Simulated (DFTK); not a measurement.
## BaO under changes of volume

One of the cells (20.797 Å³/atom); the others are scaled copies at fixed shape and fractional positions:

```
Ba O
1.0
     0.00000    2.75000    2.75000
     2.75000    0.00000    2.75000
     2.75000    2.75000    0.00000
Ba O
1 1
Direct
  0.00000 0.00000 0.00000
  0.50000 0.50000 0.50000
```

```yaml
Program: DFTK 0.8.2
Functional: PBE
Potentials_or_basis: dojo.nc.sr.pbe.v0_4_1.standard.upf (PBE)
Cutoff: 1143 eV
k_mesh: 8 × 8 × 8
Occupations: fermi-dirac, width 0.05 eV
Spin: no spin polarisation
```

| volume (Å³/atom) | energy over the lowest point (meV/atom) | pressure (GPa) | gap on the mesh (eV) |
| --- | --- | --- | --- |
| 19.549 | 63.26 | 9.8 | 1.69 |
| 19.965 | 40.67 | 7.6 | 1.78 |
| 20.381 | 23.59 | 5.6 | 1.86 |
| 20.797 | ? | ? | ? |
| 21.213 | 3.79 | 2.1 | 2.01 |
| 21.629 | 0.10 | 0.7 | 2.07 |
| 22.045 | 0.00 | -0.6 | 2.13 |

Q: What does the run at 20.797 Å³/atom give?

A: Energy over the lowest point 11.47 meV/atom; pressure 3.8 GPa; gap on the mesh 1.94 eV.

Worked out: A Birch-Murnaghan fit of order 3 (a polynomial in V^(-2/3)) to the other rows has its minimum at 21.85 Å³/atom with B0 = V·E''(V) = 69 GPa and B' = 4.6. It gives 11.47 meV/atom at 20.797 Å³/atom, against the run's 11.47, and -dE/dV = 3.8 GPa, against 3.8. A parabola through the other rows of the gap, of slope 3.64 eV per unit of ln V (its deformation potential) there, gives 1.94 eV, against the run's 1.94.

Energies are extrapolated to zero smearing.

Caveats: this release of the barium file is off; the files of the heavy main-group elements may lack f projectors, which makes oxides come out too large; spin-orbit coupling is left out, which moves the levels of the heavy elements.

A mesh can miss the band edges.

Run times: 7 timed runs behind this (PBE single point; inputs of 2 atoms) needed 39 to 44 s of wall time each (median 42 s), on one thread of Intel Xeon 6975P-C (Granite Rapids). Launch command: `julia --threads=1 run.jl`. The hosts were shared with other jobs, which can slow a run.
